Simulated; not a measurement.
# CsCdBr3: the cell at several levels of theory

The task here is to estimate one member of a computed series from the others.

The COD entry's cell or inner coordinates are ideal or old and differ from later refinements, so a difference from it is no clean test against experiment.

The runs shown are made with an electronic-structure code. PAW datasets, plane waves, zero pressure. Calculated at 0 K for a non-magnetic cell.

## The cell

The symmetry is P6_3/mmc (No. 194, hexagonal); conventional cell a = 7.861 Å, c = 6.726 Å, 36.00 Å³ an atom. Near Cs stand 12 Br at 3.93–4.06 Å; near Cd stand 6 Br at 2.82 Å; near Br stand 2 Cd at 2.82 Å and 4 Cs at 3.93–4.06 Å.

Coordinates:

```cif
data_structure
_symmetry_space_group_name_H-M 'P6_3/mmc'
_symmetry_Int_Tables_number 194
_cell_length_a 7.8610
_cell_length_b 7.8610
_cell_length_c 6.7260
_cell_angle_alpha 90.000
_cell_angle_beta 90.000
_cell_angle_gamma 120.000
_cell_volume 359.95
loop_
_atom_site_label
_atom_site_type_symbol
_atom_site_symmetry_multiplicity
_atom_site_Wyckoff_symbol
_atom_site_fract_x
_atom_site_fract_y
_atom_site_fract_z
_atom_site_occupancy
Cs1 Cs 2 d 0.66667 0.33333 0.25000 1
Cd1 Cd 2 a 0.00000 0.00000 0.00000 1
Br1 Br 6 h 0.16670 0.83330 0.25000 1
```

Set-up of the first run:

Contents of input.yaml:

```yaml
crystal:
  lattice:
    - [7.861, 0.0, 0.0]
    - [-3.9305, 6.8078256991, 0.0]
    - [0.0, 0.0, 6.726]
  atoms:
    - { symbol: Cs, position: [0.6666666667, 0.3333333333, 0.25] }
    - { symbol: Cs, position: [0.3333333333, 0.6666666667, 0.75] }
    - { symbol: Cd, position: [0.0, 0.0, 0.0] }
    - { symbol: Cd, position: [0.0, 0.0, 0.5] }
    - { symbol: Br, position: [0.1667, 0.8333, 0.25] }
    - { symbol: Br, position: [0.3334, 0.1667, 0.75] }
    - { symbol: Br, position: [0.1667, 0.3334, 0.25] }
    - { symbol: Br, position: [0.8333, 0.1667, 0.75] }
    - { symbol: Br, position: [0.6666, 0.8333, 0.25] }
    - { symbol: Br, position: [0.8333, 0.6666, 0.75] }
kpoints:
  mp_grid: { grid: [6, 6, 6] }
hamiltonian:
  xc: pbe
scf:
  occupations: { method: fermi_dirac, width: 0.02 }
relax:
  f_tol: 0.005
  cell: {}
```

Run with:

```console
dft run input.yaml --threads 4 --pin off --max-ram 7372MiB --backend cpu --events-out ev --progress --plain --runs-dir out
```

Among the steps run: PBE: cell and atoms; r2SCAN: cell and atoms; Relaxing with PBEsol; Relaxation with LDA.

One of the session's tables, all rows but one given; the rest of the session is left out.

| level | a (Å) | c (Å) | volume (Å³/atom) |
| --- | --- | --- | --- |
| PBE | 7.900 | 6.913 | 37.368 |
| r2SCAN | 7.766 | 6.764 | 35.332 |
| PBEsol | ? | ? | ? |
| LDA | 7.423 | 6.525 | 31.138 |

Q: Estimate the row for PBEsol from the others.

**Answer.** a (Å): 7.621; c (Å): 6.700; volume (Å³/atom): 33.701. In the column «a (Å)» it lies between LDA (7.423) and r2SCAN (7.766).

LDA gives the smallest cell and PBE the largest; they differ by 20.0 % in volume, a mean of 6.3 % in length.

Wall time of the runs with 10 atoms in the input: PBE relaxation, 26 s; PBEsol relaxation, 27 s; LDA relaxation, 46 s; r2SCAN relaxation, 49 s. They ran on 4 threads of Intel Xeon 6975P-C (Granite Rapids). The times give a sense of scale, and aren't a controlled comparison. The hosts were shared with other jobs. The program was a development build.
